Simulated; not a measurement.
TaRu under changes of volume

One of the cells (15.794 Å³/atom); the others are scaled copies at fixed shape and fractional positions:

```
Ta Ru
1.0
     3.05300    0.00000    0.00000
     0.00000    3.05300    0.00000
     0.00000    0.00000    3.38900
Ta Ru
1 1
Cartesian
  1.5265 1.5265 1.6945
  0.0000 0.0000 0.0000
```

- Program: an electronic-structure code
- Functional: PBEsol
- Potentials or basis: built-in PAW
- Cutoff: 420 eV (not typed: the program's choice for these potentials)
- k mesh: 9 × 9 × 8
- Occupations: fermi-dirac, width 0.05 eV
- Spin: no spin polarisation

```tsv
volume (Å³/atom)	energy over the lowest point (meV/atom)	pressure (GPa)
14.846	24.73	12.8
15.162	6.20	6.2
15.478	0.00	0.3
15.794	4.86	-5.1
16.110	?	?
16.426	43.35	-14.1
16.742	75.07	-18.0
```

Q: What does the run at 16.110 Å³/atom give?

A: Energy over the lowest point 19.64 meV/atom; pressure -9.8 GPa.

Worked out: A Birch-Murnaghan fit of order 3 (a polynomial in V^(-2/3)) to the other rows has its minimum at 15.49 Å³/atom with B0 = V·E''(V) = 273 GPa and B' = 4.3 at fixed shape and positions, which overstates the stiffness. It gives 19.65 meV/atom at 16.110 Å³/atom, against the run's 19.64, and -dE/dV = -9.8 GPa, against -9.8.

Energies are extrapolated to zero smearing.

Caveats: the PAW data sets come from PBE, with cores solved anew for the run's functional, which leaves a small shift of forces and pressure.

Timing: 7 timed runs behind this (PBEsol single point; inputs of 2 atoms) took 6.1 to 10 s of wall time each (median 7.7 s), on 2 threads of Intel Xeon at 2.5 GHz (Skylake/Cascade Lake). Launch command: `dft run input.yaml --threads 2 --pin off --max-ram 5632MiB --backend cpu --events-out ev --progress --plain --runs-dir out`. The hosts were shared, and the program was a development build.
